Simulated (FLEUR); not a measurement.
## GaP under changes of volume

One of the cells (20.236 Å³/atom); the others are scaled copies at fixed shape and fractional positions:

```
Ga P
1.0
     3.84172    0.00000    0.00000
    -1.92086    3.32703    0.00000
     0.00000    0.00000    6.33293
Ga P
2 2
Direct
  0.33333 0.66667 0.00005
  0.66667 0.33333 0.50005
  0.33333 0.66667 0.37395
  0.66667 0.33333 0.87395
```

Measurements of this composition are mostly on another form, of space group No. 216.

| Item | Value |
| --- | --- |
| Program | FLEUR MaX-R8.1 (later development tree) |
| Functional | PBEsol |
| Potentials or basis | all-electron |
| Basis | FLAPW |
| Kmax | 5.21 1/bohr |
| k mesh | 8 × 8 × 4 |
| Occupations | fermi-dirac, width 0.05 eV |
| Spin | no spin polarisation |

| volume (Å³/atom) | energy over the lowest point (meV/atom) | gap on the mesh (eV) |
| --- | --- | --- |
| 19.022 | ? | ? |
| 19.427 | 5.99 | 1.35 |
| 19.831 | 0.68 | 1.33 |
| 20.236 | 0.00 | 1.28 |
| 20.641 | 3.48 | 1.23 |
| 21.046 | 10.68 | 1.18 |
| 21.450 | 21.21 | 1.13 |

Problem. What does the run at 19.022 Å³/atom give?

Solution. Energy over the lowest point 16.48 meV/atom; gap on the mesh 1.32 eV.

Worked out: A Birch-Murnaghan fit of order 3 (a polynomial in V^(-2/3)) to the other rows has its minimum at 20.10 Å³/atom with B0 = V·E''(V) = 85 GPa and B' = 4.4 at fixed shape and positions, which overstates the stiffness. It gives 16.48 meV/atom at 19.022 Å³/atom, against the run's 16.48. A parabola through the other rows of the gap, of slope -1.16 eV per unit of ln V there, extrapolates to 1.38 eV, against the run's 1.32.

Energies are extrapolated to zero smearing.

A mesh can miss the band edges. Spin-orbit coupling on Ga is left out.

Time and hardware: 7 timed runs behind this (PBEsol equation of state; inputs of 4 atoms) took 2.7 to 3.4 min of wall time each (median 3.1 min), on 4 MPI ranks of Intel Xeon 6975P-C (Granite Rapids). Launch command: `inpgen -f crystal.txt -profile fastHighL; mpirun -n 4 fleur_MPI -pe_per_kpt 1`. The hosts were shared with other jobs, which can slow a run.
